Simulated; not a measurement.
## Ba16Re6O37 — coordination and ¹⁸⁷Re quadrupole coupling

Cell: a computed structure from the Materials Project (it need not be an observed phase).

Space group C2/m (No. 12); a = 21.1173, b = 5.9673, c = 15.8350 Å, β = 92.50°.

| site | Wyckoff | site symmetry | x | y | z |
| --- | --- | --- | --- | --- | --- |
| Ba1 | 4i | m | 0.4515 | 0.0000 | 0.8578 |
| Ba3 | 4i | m | 0.8187 | 0.0000 | 0.9549 |
| Ba5 | 4i | m | 0.5797 | 0.0000 | 0.6483 |
| Ba7 | 4i | m | 0.0872 | 0.0000 | 0.7988 |
| Ba9 | 4i | m | 0.3930 | 0.0000 | 0.6030 |
| Ba11 | 4i | m | 0.2642 | 0.0000 | 0.7995 |
| Ba13 | 4i | m | 0.7639 | 0.0000 | 0.6007 |
| Ba15 | 2a | 2/m | 0.0000 | 0.0000 | 0.0000 |
| Ba16 | 2c | 2/m | 0.0000 | 0.0000 | 0.5000 |
| Re17 | 4i | m | 0.6420 | 0.0000 | 0.9296 |
| Re19 | 4i | m | 0.9192 | 0.0000 | 0.7347 |
| Re21 | 4i | m | 0.1729 | 0.0000 | 0.6091 |
| O23 | 4i | m | 0.6639 | 0.0000 | 0.0505 |
| O25 | 4i | m | 0.0841 | 0.0000 | 0.6258 |
| O27 | 4i | m | 0.2629 | 0.0000 | 0.6060 |
| O29 | 4i | m | 0.6025 | 0.0000 | 0.8225 |
| O31 | 8j | 1 | 0.7033 | 0.7764 | 0.9093 |
| O35 | 8j | 1 | 0.6649 | 0.7318 | 0.5285 |
| O39 | 8j | 1 | 0.4813 | 0.2670 | 0.7243 |
| O43 | 4i | m | 0.9416 | 0.0000 | 0.8548 |
| O45 | 4i | m | 0.9030 | 0.0000 | 0.6176 |
| O47 | 8j | 1 | 0.3575 | 0.2752 | 0.7528 |
| O51 | 8j | 1 | 0.5834 | 0.7679 | 0.9570 |
| O55 | 2d | 2/m | 0.5000 | 0.0000 | 0.5000 |
| O56 | 8j | 1 | 0.6802 | 0.7239 | 0.6974 |

One atom of each set is listed; the run and its k-mesh use a cell of 59 atoms with edges of 10.97, 10.97, 15.84 Å.

Computed with an electronic-structure code: DFT, PBE, plane waves and PAW, scalar-relativistic, 420 eV cutoff, Γ-centred 4×4×2 k-points, Fermi–Dirac smearing 0.02 eV.

Q(¹⁸⁷Re) = 2070 mb.

Task: Rank these Re sites by |C_Q|, smallest first.
A. Re17: 6 O at 1.86–1.95 Å
B. Re19: 6 O at 1.87–1.94 Å
C. Re21: 6 O at 1.88–1.93 Å

Result: C (124 MHz, η = 0.81), B (212 MHz, η = 0.37), A (276 MHz, η = 0.57).

Like point charges on the first shell alone (each adding as 1/d³) would give the same order, so the shape of the shell goes a long way to explain it.

The largest force is 0.4 eV/Å, so the atoms aren't at the calculated equilibrium and relaxing them would move these values. Spin–orbit coupling is left out, which by the program's warning shifts gradients at and beside heavy atoms such as Re by some per cent, and by up to a factor of two.

Cost: the run behind this (59 atoms in its input) needed 4.1 min of wall time on 4 threads of Intel Xeon at 2.5 GHz (Skylake/Cascade Lake), with a peak memory of 6.6 GiB. The command was `dft run input.yaml --threads 4 --pin off --max-ram 8192MiB --backend cpu --events-out ev --progress --plain --runs-dir out`. The host was shared, so the time is rough. The program was a development build.
